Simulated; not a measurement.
## VS2 under changes of volume

One of the cells (18.310 Å³/atom); the others are scaled copies at fixed shape and fractional positions:

```
V S
1.0
     3.26967    0.00000    0.00000
    -1.63483    2.83161    0.00000
     0.00000    0.00000    5.93307
V S
1 2
Direct
  0.00000 0.00000 0.00000
  0.33333 0.66667 0.23938
  0.66667 0.33333 0.76062
```

The cell is a database's computed one.

* Program: an electronic-structure code
* Functional: PBE
* Potentials or basis: built-in PAW
* Cutoff: 420 eV (not typed: the program's choice for these potentials)
* k mesh: 9 × 9 × 5
* Occupations: fermi-dirac, width 0.05 eV
* Spin: collinear spin, ferromagnetic start
* Starting moments: [2.0, 0.0, 0.0] μB

```csv
volume (Å³/atom),energy over the lowest point (meV/atom),pressure (GPa),moment (μB per cell),largest force (eV/Å)
17.212,?,?,?,?
17.578,6.15,3.4,0.58,0.692
17.944,0.71,1.2,0.65,0.417
18.310,0.00,-0.7,0.70,0.159
18.677,3.62,-2.5,0.75,0.081
19.043,11.19,-4.1,0.78,0.306
19.409,22.31,-5.5,0.82,0.515
```

Question: What does the run at 17.212 Å³/atom give?

Answer: Energy over the lowest point 16.91 meV/atom; pressure 5.9 GPa; moment 0.50 μB per cell; largest force 0.985 eV/Å.

Worked out: A Birch-Murnaghan fit of order 3 (a polynomial in V^(-2/3)) to the other rows has its minimum at 18.18 Å³/atom with B0 = V·E''(V) = 97 GPa and B' = 3.7 at fixed shape and positions, which overstates the stiffness. It gives 16.81 meV/atom at 17.212 Å³/atom, against the run's 16.91, and -dE/dV = 5.9 GPa, against 5.9. A parabola through the other rows of the moment, of slope 0.206 μB per Å³/atom there, extrapolates to 0.51 μB, against the run's 0.50.

Energies are extrapolated to zero smearing.

Caveats: this functional lacks dispersion, which binds the layers, so the pressure and a relaxed spacing across them are unreliable.

Cost: 7 timed runs behind this (PBE single point; inputs of 3 atoms) took 11 to 15 s of wall time each (median 13 s), on one thread of Intel Xeon at 2.3 GHz. Launch command: `dft run input.yaml --threads 1 --pin off --max-ram 3584MiB --backend cpu --events-out ev --progress --plain --runs-dir out`. The hosts were shared with other jobs. The program was a development build.
